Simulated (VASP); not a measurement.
A run of VASP 6.6.1 is set up as follows.

File INCAR:

```
SYSTEM = Nb2AsC
  PREC = Accurate
  ENCUT = 520
  EDIFF = 1E-6
  ISMEAR = 1
  SIGMA = 0.1
  LREAL = .False.
  LASPH = .True.
  NELM = 100
  ALGO = Fast
  ISIF = 2
  LWAVE = .False.
  LCHARG = .False.
  GGA = PS
  ICORELEVEL = 1
  KPAR = 4
```

File KPOINTS:

```
Automatic mesh
0
Gamma
  10 10 3
  0 0 0
```

Contents of POSCAR:

```
Nb2AsC
1.0
    3.3572416770      0.0000000000      0.0000000000
   -1.6786208380      2.9074565790      0.0000000000
    0.0000000000      0.0000000000     11.9319563700
Nb As C
4 2 2
Direct
    0.3333333300      0.6666666700      0.4053338400
    0.6666666700      0.3333333300      0.9053338400
    0.6666666700      0.3333333300      0.5946661600
    0.3333333300      0.6666666700      0.0946661600
    0.6666666700      0.3333333300      0.2500000000
    0.3333333300      0.6666666700      0.7500000000
    0.0000000000      0.0000000000      0.5000000000
    0.0000000000      0.0000000000      0.0000000000
```

Potentials or basis: VASP PAW PBE potentials, release 64 (Nb_sv, As, C).

The run is started by

```bash
$ cat potpaw_PBE.64/Nb_sv/POTCAR potpaw_PBE.64/As/POTCAR potpaw_PBE.64/C/POTCAR > POTCAR
$ mpirun -np 4 vasp_std > vasp.out
```

What does it give for the largest force?

0.312 eV/Å.

What does it give for the pressure?

-7.9 GPa.

Estimate the band gap on the k mesh.

none (metal or under the smearing width).

Forces in eV/Å, atoms in the order of the input:
```
Nb   0.000  0.000  0.312
Nb   0.000  0.000  0.312
Nb   0.000  0.000 -0.312
Nb   0.000  0.000 -0.312
As   0.000  0.000  0.000
As   0.000  0.000  0.000
C    0.000  0.000  0.000
C    0.000  0.000  0.000
```

Caveat: the PAW data sets were made with another functional, which shifts forces and pressure a little.

Cost: the VASP run behind this (8 atoms in its input) took 3.5 min of wall time on 4 MPI ranks of AMD EPYC 7R13 (Zen 3). The host was shared with other jobs.
